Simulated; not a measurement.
# SrSi2: one crystal by all-electron and frozen-core methods, part 2 of 2

Does the method matter for SrSi2? The same cell, functional and mesh are run with full-potential LAPW, frozen-core PAW and datasets made for this crystal.

DFT PBE; a database cell (COD). «Crystal datasets» are all-electron PAW datasets made for this crystal. The steps go on from the part before.

## 3. Frozen-core PAW

Input file input.yaml:

```yaml
crystal:
  lattice:
    - [-2.219, 2.219, 6.915]
    - [2.219, -2.219, 6.915]
    - [2.219, 2.219, -6.915]
  atoms:
    - { symbol: Sr, position: [0.0, 0.0, 0.0] }
    - { symbol: Sr, position: [0.75, 0.25, 0.5] }
    - { symbol: Si, position: [0.414, 0.414, 0.0] }
    - { symbol: Si, position: [0.164, 0.664, 0.5] }
    - { symbol: Si, position: [0.336, 0.836, 0.5] }
    - { symbol: Si, position: [0.586, 0.586, 0.0] }
kpoints:
  mp_grid: { grid: [7, 7, 10] }
  band_path:
    path:
      - [0.0, 0.0, 0.0]
      - [0.0, 0.0, 0.5]
      - [0.25, 0.25, 0.25]
      - [0.0, 0.5, 0.0]
      - [0.0, 0.0, 0.0]
      - [0.5, 0.5, -0.5]
      - [0.2757436572, 0.7242563428, -0.2757436572]
      - [-0.2757436572, 0.2757436572, 0.2757436572]
      - [0.0, 0.0, 0.0]
    npoints: 8
scf:
  occupations: { method: fermi_dirac, width: 0.05 }
hamiltonian:
  xc: pbe
  pseudopotentials: { kind: paw }
output:
  forces: true
  stress: true
  eigenvalues: true
  efg: { contact_densities: true }
  populations: true
  bader: true
  dos: { projected: true, de: 0.2, e_range: [-14, 8] }
```

What it wrote:

```text
Warning: crystal.symmetry: narrowed to the stabiliser of the k-point mesh — unitary ops 16 → 4; excluded 12 operations that carry a point of the 7×7×10 mesh (shift [0, 0, 0]) off the mesh (the run samples exactly the mesh kpoints.mp_grid names, as under crystal.symmetry.detect: false, and its converged state has the mesh's symmetry, not the crystal's; ε∞, the Born charges and the force constants of a linear response (`dielectric:` by the response, `phonons.method: dfpt`) are averaged over those of the crystal's operations that the state keeps within a tolerance, where `mesh_tensors`, `unaveraged_element` or `gamma_mean_max_change_ev_ang2` stands beside them; a row that `dielectric.field_direction` solves alone is averaged likewise, with nothing beside; a Γ-centred mesh of equal divisions is mapped onto itself by every operation and keeps the whole group, as does a half-shifted one under kpoints.further_shifts: images)
basis.fft_grid_basis auto: the FFT boxes are laid along the combinations [[1, 0, 1], [0, 1, 1], [0, 0, 1]] of the cell's own vectors, 4.438, 4.438 and 7.594 Å long. The dense box has 30×30×54 points. Along the cell's own vectors, as sized, it would have 54×54×54, 3.24 times as many. Of the 16 symmetry operations that the crystal satisfies within crystal.symmetry.tolerance (time reversal apart; of a slab, those that keep its plane) the dense box along the cell's own vectors carries 16, and the one as laid loses 12 of those. basis.fft_grid_basis: typed keeps the cell's own vectors: state it where this run's energies or levels are differenced outside the engine with another run's, or held beside a run that keeps those vectors.
Sr: output.efg is read without spin–orbit coupling, which moves field gradients at and beside such atoms by some per cent and up to a factor of two; PAW files take it under magnetization.noncollinear and magnetization.spin_orbit
Engine: dft
Pseudopotentials: kind: paw
Pseudopotential: Sr, paw, valence charge 10, recommended cutoff 420 eV (normal)
Pseudopotential: Si, paw, valence charge 4, recommended cutoff 420 eV (normal)
Functional definition: PBE
  parameter kappa = 0.804
  parameter beta = 0.06672455060314922
  exchange = pbe_x(kappa = kappa, mu = beta*pi^2/3)
  correlation = pbe_c(beta = beta)
Crystal: 6 atoms, lattice volume = 136.197 Å³
Basis set: ecut = 420 eV, 2727 PW (Γ), FFT grids on a1+a3, a2+a3, a3, exchange–correlation on 60×60×108 points (8 copies of the dense FFT grid, shifted against one another)
Bands: 24, of which v1, the nominal top of the filled ones, is band 18 counted from 1 (17 counted from 0)
Symmetry: 4 space group operations
k-points: 144 of 490
Non-local potential: Sr, projectors of the file, l = 0: 3, l = 1: 2, l = 2: 2
Non-local potential: Si, projectors of the file, l = 0: 2, l = 1: 2, l = 2: 2
PAW form: soft (Blöchl's): semilocal exchange-correlation on the pseudo side does not see the compensation charge
PAW one-centre angular grid: Sr, 110 points (default); XC on 64 Gauss nodes
PAW one-centre angular grid: Si, 110 points (default); XC on 64 Gauss nodes
Initial density: superposition of atomic densities (neutral atoms: chi_scale 0, normalization atom), corrected by the library's trained network
Initial wavefunctions: pseudopotential atomic-orbital guess
Functional: x = pbe(κ = 0.804, μ = 0.2195149727645171), c = pbe(β = 0.06672455060314922)
SCF iter   1: F=—  HF=-9633.879190 eV  |F-HF|=—  |Δ(HF+E_count)|=         —  Δρ=1.83e-3  dr2=6.27e-3  ethr=1.77e-3  ⟨swp⟩=10.0  Hψ=23874  notcnv=0  defer=1
preconditioner: auto → Kerker (q_TF=auto, 2.186 Å⁻¹)  [metal: Δε(μ)=0.013 eV  Ē_g=11.397 eV  σ=0.050 eV  W_gap=0.06  n_scr=24 (ndim 8)  ℏωp=18.0 eV  f_vac=0.000  D(μ)=2.18/eV (n_scr^D=10)]
SCF iter   2: F=—  HF=-9633.877815 eV  |F-HF|=—  |Δ(HF+E_count)|=   1.37e-3  Δρ=1.13e-3  dr2=2.88e-3  ethr=1.74e-5  ⟨swp⟩=2.1  Hψ=6891  notcnv=0  defer=10
SCF iter   3: F=—  HF=-9633.877305 eV  |F-HF|=—  |Δ(HF+E_count)|=   5.10e-4  Δρ=2.73e-4  dr2=7.03e-5  ethr=8.01e-6  ⟨swp⟩=2.0  Hψ=4779  notcnv=0  defer=10
SCF iter   4: F=—  HF=-9633.877299 eV  |F-HF|=—  |Δ(HF+E_count)|=   6.53e-6  Δρ=1.35e-4  dr2=1.91e-5  ethr=1.95e-7  ⟨swp⟩=2.4  Hψ=5597  notcnv=0  defer=10
SCF iter   5: F=—  HF=-9633.877301 eV  |F-HF|=—  |Δ(HF+E_count)|=   2.21e-6  Δρ=1.58e-5  dr2=3.72e-7  ethr=5.31e-8  ⟨swp⟩=2.8  Hψ=5282  notcnv=0  defer=10
SCF iter   6: F=-9633.877301 eV  HF=-9633.877301 eV  |F-HF|=2.08e-9  |Δ(HF+E_count)|=   1.09e-7  Δρ=3.89e-6  dr2=3.15e-8  ethr=2.78e-10  ⟨swp⟩=9.1  Hψ=18609  notcnv=0
SCF 1 converged in 6 iterations: F = -9633.877301 eV  dr2 = 3.15e-8
NSCF: frozen V_eff on 65 k-points
SCF converged after 6 iterations
Free energy (F): -9633.877301 eV
Harris-Foulkes:  -9633.877301 eV  (|F-HF|=2.08e-9)
Internal energy: -9633.859985 eV  (E = F + TS)
E sigma→0 (E₀):  -9633.868643 eV
Entropy (-TS):   -0.017316 eV (-2.886 meV/atom)
Fermi energy:    8.272404 eV
--- Per-component energies (eV) ---
  E_band       = -134.343724
  E_kinetic    = 652.961470
  E_local      = -1339.638248  (includes V_loc(G=0)·N_el)
  E_nonlocal   = 505.854642
  E_hartree    = 324.821306
  E_xc         = -568.773324
  E_vxc        = -513.064430  (∫ρ·V_xc dr)
  E_paw        = -7439.414077  (= ΣΔE_a)
  E_vpaw       = -90.100494  (= ΣTr[D̂ρ^β])
  E_aug_tail   = 0.000024  (compensation charges beyond the density's cutoff)
  E_ewald      = -1769.671778
  E_smearing   = -0.017316  (= −TS)
  E_closure    = 0.000000  (closes the sum)
  Σ components = -9633.877301   (vs F -9633.877301, Δ=0.00e0)
--- Forces (eV/Å), atoms counted from 1 ---
  atom   1  Sr     0.00399931    -0.00399931     0.00000000
  atom   2  Sr    -0.00399931     0.00399931     0.00000000
  atom   3  Si    -0.00441418     0.00130186     0.37814436
  atom   4  Si     0.00130186    -0.00441418     0.37814436
  atom   5  Si     0.00441418    -0.00130186    -0.37814436
  atom   6  Si    -0.00130186     0.00441418    -0.37814436
  max |Σ_I F_I| component: 5.55e-17 eV/Å
--- Stress (GPa, compression-positive) ---
        0.966333      -0.011996      -0.006718
       -0.011996       0.966333      -0.006718
       -0.006718      -0.006718      -0.576347
  P = ⅓ Tr σ = 0.4521 GPa (4.521 kbar)
--- PAW observables at the nuclei: V_zz in 10²¹ V/m², potentials from the cell's mean, atoms counted from 1 ---
  atom   1  Sr V_zz =    -0.934039   η = 0.0040   by run symmetry: allowed
            electrostatic potential = -5509.051015 V   contact ρ = 401066.310074 e/Å³
  atom   2  Sr V_zz =    -0.934039   η = 0.0040   by run symmetry: allowed
            electrostatic potential = -5509.051015 V   contact ρ = 401066.310074 e/Å³
  atom   3  Si V_zz =    +3.428960   η = 0.9779   by run symmetry: allowed
            electrostatic potential = -1360.241080 V   contact ρ = 12813.344182 e/Å³
  atom   4  Si V_zz =    +3.428960   η = 0.9779   by run symmetry: allowed
            electrostatic potential = -1360.241080 V   contact ρ = 12813.344182 e/Å³
  atom   5  Si V_zz =    +3.428960   η = 0.9779   by run symmetry: allowed
            electrostatic potential = -1360.241080 V   contact ρ = 12813.344182 e/Å³
  atom   6  Si V_zz =    +3.428960   η = 0.9779   by run symmetry: allowed
            electrostatic potential = -1360.241080 V   contact ρ = 12813.344182 e/Å³
--- Band table (eV; the first three rows and the last of 144) ---
  k-point 0: bands = ["-26.6166", "-26.5978", "-8.8877", "-8.6948", "-8.6947", "-8.6818", "-8.6818", "-8.5901", "-2.6248", "-0.2356", "0.6375", "5.0377", "5.0377", "6.1165", "6.3963", "6.4418", "6.4419", "7.4909", "8.8436", "9.3719", "10.1227", "10.8809", "10.8809", "11.0873"]
  k-point 1: bands = ["-26.6154", "-26.5976", "-8.8755", "-8.7090", "-8.7048", "-8.7013", "-8.6910", "-8.5895", "-2.4884", "-0.1937", "0.6566", "4.3936", "4.5652", "5.9352", "6.3987", "6.4953", "6.9764", "8.1311", "9.0580", "9.2276", "9.7649", "10.1894", "10.5087", "11.1810"]
  k-point 2: bands = ["-26.6122", "-26.5971", "-8.8456", "-8.7439", "-8.7433", "-8.7286", "-8.7122", "-8.5927", "-2.1324", "-0.0489", "0.5664", "3.5544", "4.0437", "5.2708", "6.3120", "6.3241", "8.2997", "8.3665", "8.9435", "9.4174", "9.6322", "9.7805", "9.9783", "11.7619"]
  k-point 143: bands = ["-26.6069", "-26.6069", "-8.7578", "-8.7578", "-8.7166", "-8.7166", "-8.6567", "-8.6567", "-1.8119", "-1.8119", "3.1331", "3.1331", "4.8460", "4.8460", "6.5283", "6.5283", "7.1116", "7.1116", "8.9542", "8.9542", "10.5607", "10.5607", "11.4135", "11.4135"]
--- Löwdin populations: 6 sites ---
  site symbol       q [e]
     0     Sr      8.2982
     1     Sr      8.2982
     2     Si      4.6386
     3     Si      4.6386
     4     Si      4.6386
     5     Si      4.6386
  spilling = 0.023591 (of n_electrons = 36.000000)
--- Bader charges: 6 sites ---
  site symbol  charge [e]  shift [e]
     0     Sr      1.2731     0.0000
     1     Sr      1.2731     0.0000
     2     Si     -0.6365     0.0000
     3     Si     -0.6365     0.0000
     4     Si     -0.6366     0.0000
     5     Si     -0.6366     0.0000
  estimated error of the sums over rays = 7.1e-4 e
```

Wall time 39 s (2 threads, shared host).

Result: pressure 0.45 GPa; no gap; largest force 0.378 eV/Å; Vzz Sr1 -0.9, Si3 3.4 (10²¹ V/m²).

| atom | Bader charge (e) | basin volume (Å³) |
| --- | --- | --- |
| Sr1 | +1.27 | 19.06 |
| Si3 | -0.64 | 24.52 |

## 4. Datasets made for this crystal

Edit input.yaml of step 3 so:

```diff
@@ -30,3 +30,3 @@
   xc: pbe
-  pseudopotentials: { kind: paw }
+  pseudopotentials: { kind: all_electron, datasets: crystal }
 output:
@@ -36,4 +36 @@
   efg: { contact_densities: true }
-  populations: true
-  bader: true
-  dos: { projected: true, de: 0.2, e_range: [-14, 8] }
```

What it wrote (excerpt; [...] marks lines left out):

```text
Warning: crystal.symmetry: narrowed to the stabiliser of the k-point mesh — unitary ops 16 → 4; excluded 12 operations that carry a point of the 7×7×10 mesh (shift [0, 0, 0]) off the mesh (the run samples exactly the mesh kpoints.mp_grid names, as under crystal.symmetry.detect: false, and [...]
band count auto-derived: 25 (N_el = 36.0; filled up to band 18; 24 by the electrons, moments and atoms)
Sr: output.efg is read without spin–orbit coupling, which moves field gradients at and beside such atoms by some per cent and up to a factor of two; PAW files take it under magnetization.noncollinear and magnetization.spin_orbit
[...]
[... 1 set-up line as earlier in the session ...]
Pseudopotential: Sr, paw, valence charge 10, recommended cutoff 220 eV (normal), Koelling and Harmon's equation, gaussian nucleus
Pseudopotential: Si, paw, valence charge 4, recommended cutoff 220 eV (normal), Koelling and Harmon's equation, gaussian nucleus
[... 1 set-up line as earlier in the session ...]
[...]
Crystal: 6 atoms, lattice volume = 136.197 Å³
[...]
  atom   5  Si     0.00441018    -0.00126519    -0.37728561
  atom   6  Si    -0.00126519     0.00441018    -0.37728561
[...]
--- Stress (GPa, compression-positive) ---
        0.961390      -0.011953      -0.006809
       -0.011953       0.961390      -0.006809
       -0.006809      -0.006809      -0.581259
  P = ⅓ Tr σ = 0.4472 GPa (4.472 kbar)
--- PAW observables at the nuclei: V_zz in 10²¹ V/m², potentials from the cell's mean, atoms counted from 1 ---
  atom   1  Sr V_zz =    -0.921237   η = 0.0039   by run symmetry: allowed
            electrostatic potential = -5509.016838 V   contact ρ = 401136.369651 e/Å³
  atom   2  Sr V_zz =    -0.921237   η = 0.0039   by run symmetry: allowed
            electrostatic potential = -5509.016838 V   contact ρ = 401136.369651 e/Å³
[...]
            electrostatic potential = -1360.054689 V   contact ρ = 12822.331301 e/Å³
[...]
            electrostatic potential = -1360.054689 V   contact ρ = 12822.331300 e/Å³
[...]
            electrostatic potential = -1360.054689 V   contact ρ = 12822.331301 e/Å³
[...]
            electrostatic potential = -1360.054689 V   contact ρ = 12822.331300 e/Å³
--- Band table (eV; the first three rows and the last of 144) ---
[... band rows left out ...]
[...]
```

Wall time 23 s (2 threads, shared host).

Result: pressure 0.45 GPa; no gap; largest force 0.377 eV/Å; Vzz Sr1 -0.9, Si3 3.5 (10²¹ V/m²).

| atom | contact density (e/Å³) |
| --- | --- |
| Sr1 | 401136.4 |
| Si3 | 12822.33 |

## 5. The methods compared

| method | pressure (GPa) | largest force (eV/Å) | Vzz Sr1 (10²¹ V/m²) | Vzz Si3 (10²¹ V/m²) | SCF cycles, all passes |
| --- | --- | --- | --- | --- | --- |
| LAPW | 0.45 | 0.377 | – | – | 9 |
| PAW | 0.45 | 0.378 | -0.93 | 3.43 | 6 |
| crystal datasets | 0.45 | 0.377 | -0.92 | 3.46 | 8 |

## 6. Outcome

This closing draws on all 2 parts.

| quantity | value |
| --- | --- |
| pressure | LAPW 0.45, PAW 0.45, crystal datasets 0.45 GPa |
| gap (LAPW) | none |
| largest force | LAPW 0.377, PAW 0.378, crystal datasets 0.377 eV/Å |
| Bader charges (PAW) | Sr1 +1.27, Si3 -0.64 e |

**Reading.** The pressure is within half a GPa of zero, so the volume is close to equilibrium at this level. There is no gap at this level; the crystal is a metal here. Si 3p carries the largest share, 77 %, of the projected states within 0.3 eV of the Fermi level. The projection holds only the free atom's occupied shells (Sr 5s, Si 3s, Si 3p in this range). The field gradient at Si3, the largest by crystal datasets, is 3.43 by PAW and 3.46 by crystal datasets (10²¹ V/m²), within 5 %. No spin–orbit coupling: at heavy atoms the gradients can be off by tens of per cent for that reason. In pressure, PAW differs from LAPW by less than 0.01 GPa. The forces differ by at most 1 meV/Å in a component, on a largest force of 0.377 eV/Å. The price, with the outputs that each input asks for: 89 s for LAPW against 39 s for PAW, about 2.3 to one. The k mesh doesn't keep the crystal's whole symmetry, which leaves small spurious terms.
